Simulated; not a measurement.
**Al₂Ru: how the energy converges with the cutoff**

Al₂Ru, P1, a = 4.813 Å, b = 4.757 Å, c = 4.767 Å, α, β, γ = 141.9°, 141.9°, 55.2°. The program: PBE, PAW, cutoff varied, Γ-centred 10×10×12 mesh on 3 atoms, Gaussian smearing 0.10 eV; no spin polarisation. Single points at one geometry with displaced atoms, the cutoff alone changed; ΔE is the energy at zero smearing over the run at 600 eV. The runs up to 350 eV lie under the cutoff recommended for these PAW datasets.

| cutoff (eV) | ΔE (meV/atom) |
| --- | --- |
| 200 | 3184.37 |
| 250 | 578.61 |
| 300 | 80.35 |
| 350 | 8.94 |
| 420 | ? |

Task: Assume ΔE falls exponentially with the cutoff, fit y = ln ΔE against x, the cutoff in eV, to the other rows, and predict the missing value.

Result: y = 8.066, 6.361, 4.386, 2.191. Means x = 275.0, y = 5.2510; Σ(Δx)² = 12500, ΣΔxΔy = -490.0; the slope is their ratio. y = 16.03 − 0.03920 x, a factor of ten per 59 eV. At 420 eV this gives ΔE = 0.65 meV/atom. The run gave 1.25, a ratio of 0.52. Between neighbouring rows the decay runs from a factor of ten per 52 eV to one per 82 eV, so one exponential is only a rough guide.

Cost: 6 runs of about 2 core-minutes in all, on Intel Xeon Processor @ 2.70GHz (shared hosts).